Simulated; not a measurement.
## What U does to EuSe (Pm-3m)

```xyz
2
Lattice="3.7760 0.0000 0.0000 0.0000 3.7760 0.0000 0.0000 0.0000 3.7760" Properties=species:S:1:pos:R:3 pbc="T T T"
Eu    0.0000    0.0000    0.0000
Se    1.8880    1.8880    1.8880
```

Geometry: a structure from the Materials Project; nothing is relaxed.

Functional, mesh and filling: PBEsol, 9×9×9 k mesh, Fermi–Dirac smearing of 0.08 eV. PAW means the program on its default frozen-core files; LAPW is all-electron LAPW. Site moments are integrated in spheres about the atoms, whose radii differ between the methods. Start moments of the first PAW run (μB): Eu1 7.

U is Dudarev's effective value on Löwdin-orthogonalised free-atom orbitals with fully localised double counting, unless a row says otherwise (a row with U and J takes Liechtenstein's form); the search for lower states is left at its default. Gaps are Kohn–Sham gaps on the k mesh over both spins.

```csv
run,largest site moment PAW (μB),largest site moment LAPW (μB),gap PAW (eV),gap LAPW (eV),Eu f electrons PAW,electrons LAPW,P PAW (GPa),P LAPW (GPa)
no U,6.87,7.00,metal,metal,6.89,6.88,-4.5,-4.5
U = 2 eV on Eu f,6.91,7.02,metal,metal,6.96,6.96,-3.4,-3.4
U = 4 eV on Eu f,6.93,7.03,0.14,0.15,6.99,6.99,-2.8,-2.7
U = 6 eV on Eu f,6.94,7.03,0.34,0.35,6.99,6.99,-2.4,-2.3
"U = 4 eV on Eu f, orbitals not orthogonalised",6.93,7.03,?,?,6.99,7.01,-2.7,-2.6
```

Question: What belongs in the row "U = 4 eV on Eu f, orbitals not orthogonalised", column "gap PAW (eV)"?

Answer: 0.09.

Question: Fill in "gap LAPW (eV)" for the row "U = 4 eV on Eu f, orbitals not orthogonalised".

Answer: 0.07.

Question: How does the PAW gap respond to U?

Answer: It is closed up to U = 2 eV and open from 4 eV. From U = 4 to 6 eV it goes from 0.14 to 0.34 eV, a mean slope of 0.10, by way of 0.14, 0.34 eV. A slope near one would mean that both band edges belong to the corrected shell, and a slope near zero that neither does.

The PAW files were made with PBE; the program remakes their cores once for the run's functional and then keeps them frozen. Spin–orbit coupling is left out although heavy atoms are present. In at least one run the program's final test of stability wasn't made or came to no verdict. With open f shells a run can end in a state that isn't the lowest. These are results for the start and cell typed. The real compound can order otherwise, in a larger cell, or not at all, since semilocal functionals at zero temperature often overstate magnetism.

Timing: 10 timed runs behind this (inputs of 2 atoms) took 13 to 46 s of wall time each (median 32 s), on one thread of Arm Neoverse V1. Launch command: `dft run input.yaml --threads 1 --pin off --max-ram 3072MiB --backend cpu --events-out ev --progress --plain --runs-dir out`. The hosts were shared with other jobs. The program was a development build.
